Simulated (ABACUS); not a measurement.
The system is Cu2Se.

```
Se Cu
1.0
     0.00000    2.90101    2.90101
     2.90101    0.00000    2.90101
     2.90101    2.90101    0.00000
Se Cu
1 2
Direct
  0.00000 0.00000 0.00000
  0.25000 0.25000 0.25000
  0.75000 0.75000 0.75000
```

The cell comes from a database or a generator and needn't be the stable form of this composition.

```yaml
Program: ABACUS 3.10.1
Task: single point
Functional: PBE
Potentials_or_basis: PseudoDojo NC SR 0.4.1 PBE standard
Cutoff: 1252 eV
Density_cutoff: 5007 eV
Basis: plane waves
k_mesh: 8 × 8 × 8
Occupations: fermi-dirac, width 0.05 eV
Spin: no spin polarisation
```

On this cell: largest force zero by symmetry; band gap on the k mesh none (metal or under the smearing width).

The same run follows on a disturbed copy (atoms moved at random, drawn with an rms of 0.05 Å):

```
CELL_PARAMETERS angstrom
0.00000 2.90101 2.90101
2.90101 0.00000 2.90101
2.90101 2.90101 0.00000
ATOMIC_POSITIONS crystal
Se 0.99785 0.00728 0.99488
Cu 0.26731 0.24320 0.24375
Cu 0.73232 0.76038 0.75376
```

Problem. What does the disturbed cell give?

Solution. The energy (extrapolated to zero smearing) moves by +2.6 meV/atom; largest force 0.149 eV/Å; band gap on the k mesh none (metal or under the smearing width).

Forces in eV/Å, atoms in the order of the input:
```
Se  -0.008  0.013  0.008
Cu   0.094 -0.091 -0.072
Cu  -0.086  0.078  0.065
```

Caveats: the run has no spin polarisation.

Of two timed runs behind this (PBE single point; inputs of 3 atoms), the shorter needed 24 s of wall time and the longer 3.5 min, on 4 MPI ranks of Intel Xeon Platinum 8488C (Sapphire Rapids). Launch command: `OMP_NUM_THREADS=1 mpirun -np 4 abacus > log`. The hosts were shared, so the times are rough.
